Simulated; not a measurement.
All numbers below come from DFT PBEsol, scalar-relativistic, plane waves, PAW.

Settings: cutoff 420 eV, Γ-centred mesh 8×8×8 on the computed 4-atom cell, Gaussian smearing of 0.05 eV; no spin polarisation.

```
Cs Sb
1.0
     0.00000    4.62407    4.62407
     4.43916    0.18491    4.43916
     4.62407    4.62407    0.00000
Cs Sb
3 1
Direct
  0.74470 0.76590 0.74470
  0.25530 0.23410 0.25530
  0.50000 0.50000 0.50000
  0.00000 0.00000 0.00000
```

**Question.** Is this geometry at equilibrium? Which atom feels the largest force?

**Answer.** It isn't. Atom 2 (Cs) feels (0.11, -0.11, 0.11) eV/Å, 0.192 eV/Å in size, and symmetry-related atoms feel the same size.

**Question.** Give all forces and the stress.

**Answer.**
```json
{"atom": "Cs1", "Fx": "-0.111", "Fy": "0.111", "Fz": "-0.111"}
{"atom": "Cs2", "Fx": "0.111", "Fy": "-0.111", "Fz": "0.111"}
{"atom": "Cs3", "Fx": "0.000", "Fy": "0.000", "Fz": "0.000"}
{"atom": "Sb4", "Fx": "0.000", "Fy": "0.000", "Fz": "0.000"}
```
Stress (GPa, compression positive):
```
-0.06 -0.57  0.57
-0.57 -0.06 -0.57
 0.57 -0.57 -0.06
```

The PBEsol single point behind this (4 atoms in its input) took 27 s (wall time) on one thread (processor not recorded). Launch command: `dft run input.yaml --threads 1 --pin off --max-ram 1331MiB --backend cpu --events-out ev --progress --plain --runs-dir out`. The program was a development build.
